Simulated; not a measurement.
Calculated 23Na nuclear quadrupole resonance for Na₄GeO₄

Cell: a Materials Project structure (computed, not necessarily an observed phase), taken as it stands.

Space group P-1 (No. 2); a = 5.6576, b = 5.6637, c = 8.5459 Å, α = 81.35°, β = 71.36°, γ = 68.11°.

| site | Wyckoff | site symmetry | x | y | z |
| --- | --- | --- | --- | --- | --- |
| Na1 | 2i | 1 | 0.9816 | 0.2345 | 0.0638 |
| Na2 | 2i | 1 | 0.4474 | 0.7400 | 0.1037 |
| Na3 | 2i | 1 | 0.8923 | 0.7729 | 0.3198 |
| Na4 | 2i | 1 | 0.2589 | 0.7429 | 0.5129 |
| Ge | 2i | 1 | 0.3429 | 0.2209 | 0.2552 |
| O11 | 2i | 1 | 0.3366 | 0.9706 | 0.8623 |
| O12 | 2i | 1 | 0.7965 | 0.5249 | 0.8760 |
| O14 | 2i | 1 | 0.8608 | 0.9700 | 0.6954 |
| O16 | 2i | 1 | 0.6480 | 0.6547 | 0.5714 |

One atom of each set is listed.

The numbers come from a DFT calculation (r2SCAN, plane waves and PAW, scalar-relativistic, 500 eV cutoff, Γ-centred 5×4×3 k-points, Fermi–Dirac smearing 0.02 eV).

23Na: I = 3/2, Q = 104.0 mb (year-2017 value). Static lattice, zero field.

Task: Predict the zero-field 23Na lines of each site.

Result: For I = 3/2 there is one line, ν = (|C_Q|/2)(1 + η²/3)^½.

```csv
site,atoms,V_zz (10²¹ V/m²),C_Q (MHz),η,line frequencies (MHz)
Na1,2,1.36,3.42,0.31,1.74
Na2,2,1.80,4.53,0.45,2.34
Na3,2,-1.14,-2.87,0.58,1.52
Na4,2,-1.33,-3.34,0.75,1.82
```

A run of the calculation behind this (18 atoms in its input) took 51 s (wall time) on one thread of Intel Xeon 6975P-C (Granite Rapids). Launch command: `dft run input.yaml --threads 1 --pin off --max-ram 2560MiB --backend cpu --events-out ev --progress --plain --runs-dir out`. The host was shared, and the program was a development build.
